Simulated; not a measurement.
SrCd: what symmetry allows forces and stress to be

```
Sr Cd
1.0
     3.98895    0.00000    0.00000
     0.00000    3.92890    0.00000
     0.00000    0.00000    3.92890
Sr Cd
1 1
Direct
  0.51499 0.50000 0.50000
  0.98501 0.00000 0.00000
```

Computed with DFT PBE, scalar-relativistic, plane waves, PAW.

Plane waves to 420 eV, a k mesh through Γ of 10×10×10 on the computed 2-atom cell and Gaussian smearing (0.10 eV); no spin polarisation.

This distorted cell has space group P4mm, with 8 operations.

Problem. Without a calculation: in which directions can each atom feel a force?

Solution. A force must be left unchanged by every operation that keeps its atom in place, so it lies in the space that those operations leave fixed. Atoms that the group maps onto each other feel forces of one size.
| atom | site symmetry | operations at the site | equivalent to atom | allowed force (Cartesian) |
| --- | --- | --- | --- | --- |
| Sr1 | 4mm | 8 | 1 | along (1.00, 0.00, 0.00) |
| Cd2 | 4mm | 8 | 2 | along (1.00, 0.00, 0.00) |

That leaves 2 independent force components of 6, tied by 1 condition that the forces sum to zero, so 1 remains. A relaxation in this cell that keeps the symmetry moves the atoms in these directions alone.

Problem. And the stress tensor?

Solution. It must be invariant under the point group, which leaves 2 independent components: yz, xz, xy vanish; yy = zz.

Problem. Do the computed values obey this?

Solution. Yes. Forces (eV/Å):
```
Sr1 -0.287  0.000  0.000
Cd2  0.287  0.000  0.000
```

Stress (GPa, compression positive, xx yy zz yz xz xy): 2.47 3.03 3.03 0.00 0.00 0.00. The program imposes the same operations on density, forces and stress, so this confirms the analysis and is no independent test of the calculation.

Timing: the PBE single point behind this (2 atoms in its input) needed 6.3 s of wall time on one thread (processor not recorded). The program was a development build.
